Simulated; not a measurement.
Runs of the program on TaN. It takes space group Fm-3m (No. 225, cubic). The conventional cell has a = 4.423 Å, b = 4.423 Å, c = 4.423 Å, α = 90.00°, β = 90.00°, γ = 90.00°. Ta (site symmetry m-3m) has 6 N at 2.21 Å as nearest neighbours. N (site symmetry m-3m) is surrounded by 6 Ta at 2.21 Å. The cell comes from a database or a generator and needn't be the stable form of this composition.

```csv
task,level,potentials or basis,spin,cell,k mesh,cutoff (eV),pressure (GPa),relaxed volume (Å³/atom)
band structure,PBEsol,"all-electron LAPW, relativistic spinors","SOC, no magnetisation",as given,7 × 7 × 7,355,-10.7,-
relaxation of cell and atoms,BLYP,"all-electron LAPW, scalar-relativistic",off,relaxed,10 × 10 × 10,-,0.0,(b)
relaxation of cell and atoms,RPBE+D4,"all-electron LAPW, scalar-relativistic",off,relaxed,10 × 10 × 10,-,0.0,10.57
elastic constants,LDA,"all-electron LAPW, scalar-relativistic",off,as given,7 × 7 × 7,380,-17.2,-
band structure,BLYP,"all-electron LAPW, scalar-relativistic",off,as given,10 × 10 × 10,355,10.4,-
band structure,revPBE,"all-electron LAPW, scalar-relativistic",off,as given,10 × 10 × 10,355,(a),-
band structure,PBEsol,"all-electron LAPW, scalar-relativistic",off,as given,10 × 10 × 10,355,-10.7,-
band structure,r2SCAN,"all-electron LAPW, scalar-relativistic",off,as given,10 × 10 × 10,355,-6.1,-
```

Alike in all rows: smearing fermi-dirac 0.05 eV; basis error allowed 0.001 eV/atom.

Task: Estimate the missing entries.

Result: (a) 2.2; (b) 11.17.

Caveats: the k mesh is thin for a metal, which can move the energy by tens of meV per atom (some runs); a metal's response needs a denser mesh (some runs); the cell is more than 3 GPa from zero pressure, which shifts response properties (some runs); the elastic tensor has a negative eigenvalue, so either the cell is unstable as it stands or the mesh is too thin (some runs); so large a pressure means that the cell lies far from this level's equilibrium, or that cutoff or potentials fall short (some runs).

Runs at the PBE level aren't shown here.

Cost: 8 timed runs behind this (inputs of 2 atoms) took 14 to 96 s of wall time each (median 26 s), on one thread of Arm Neoverse V2. Of these: PBEsol band structure, 14 s; revPBE band structure, 16 s; r2SCAN band structure, 19 s; RPBE+D4 cell relaxation, 34 s; LDA elastic-constant run, 60 s; PBEsol band structure with spin-orbit coupling, 96 s. Launch command: `dft run input.yaml --threads 1 --pin off --max-ram 3072MiB --backend cpu --events-out ev --progress --plain --runs-dir out`. The times give a sense of scale, and aren't a controlled comparison. The hosts were shared, so the times are rough. The program was a development build.
